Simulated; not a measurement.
**Calculated ⁴⁹Ti NMR of the central transition for Na4Ti5O12**

Cell: a computed structure from the Materials Project (it need not be an observed phase), taken as it stands.

```cif
data_Na4Ti5O12
_symmetry_space_group_name_H-M 'P-3'
_symmetry_Int_Tables_number 147
_cell_length_a 5.3154
_cell_length_b 5.3154
_cell_length_c 9.5436
_cell_angle_alpha 90.000
_cell_angle_beta 90.000
_cell_angle_gamma 120.000
loop_
_atom_site_label
_atom_site_type_symbol
_atom_site_symmetry_multiplicity
_atom_site_Wyckoff_symbol
_atom_site_fract_x
_atom_site_fract_y
_atom_site_fract_z
Na1 Na 2 d 0.6667 0.3333 0.4005
Na3 Na 2 c 0.0000 0.0000 0.8099
Ti5 Ti 2 d 0.3333 0.6667 0.9720
Ti6 Ti 1 b 0.0000 0.0000 0.5000
Ti7 Ti 2 d 0.3333 0.6667 0.2823
O10 O 6 g 0.4275 0.0166 0.8778
O13 O 6 g 0.7632 0.0953 0.6213
```

One atom of each set is listed.

All values are calculated (DFT, r2SCAN, plane waves and PAW, scalar-relativistic, 500 eV cutoff, Γ-centred 5×5×3 k-points, Fermi–Dirac smearing 0.02 eV), not measured.

⁴⁹Ti has I = 7/2 and Q = 247.0 mb (Pyykkö 2018); at 7.05 T its Larmor frequency is ν₀ = 17.0 MHz. Only the quadrupole interaction is simulated: positions count from each site's isotropic chemical shift, and shift anisotropy, dipolar and J coupling are left out, though they dominate static lines narrower than about 10 kHz.

Simulated pattern of one Ti site (static powder, Gaussian broadening 2 kHz):

| offset (kHz) | height |
| --- | --- |
| -20.72 | 6 |
| -19.65 | 45 |
| -18.58 | 100 |
| -17.51 | 95 |
| -16.44 | 69 |
| -15.37 | 56 |
| -14.30 | 49 |
| -13.23 | 45 |
| -12.16 | 42 |
| -11.09 | 39 |
| -10.02 | 38 |
| -8.95 | 36 |
| -7.88 | 35 |
| -6.81 | 34 |
| -5.74 | 34 |
| -4.67 | 33 |
| -3.60 | 33 |
| -2.53 | 33 |
| -1.46 | 33 |
| -0.39 | 31 |
| 0.68 | 27 |
| 1.75 | 27 |
| 2.82 | 28 |
| 3.89 | 29 |
| 4.96 | 32 |
| 6.03 | 35 |
| 7.10 | 40 |
| 8.17 | 49 |
| 9.24 | 67 |
| 10.31 | 71 |
| 11.38 | 32 |
| 12.45 | 4 |

Question: Which |C_Q| and η does the pattern imply?

Answer: The pattern spans 29.5 kHz before broadening and its centre of gravity is at -5.67 kHz, which fixes P_Q; the places of the horns and steps fix η. That gives P_Q = 6.14 MHz, |C_Q| = 6.14 MHz and η = 0.00, the values that the calculation gives site Ti6 (6 O at 1.95 Å). The other sites have |C_Q| = 0.554, 3.48 MHz. The sign of C_Q can't be read from the pattern.

An axis of threefold or higher order runs through Ti6, so V_zz lies along it and η is zero.

The run took 66 s of wall time (66 s of CPU time) and 1.1 GiB at its peak, on 1 thread of Arm Neoverse V1 (aarch64; 8 cores open to the job, memory cap 2.5 GiB, no GPU), a shared host with a load of 0.5 a core.
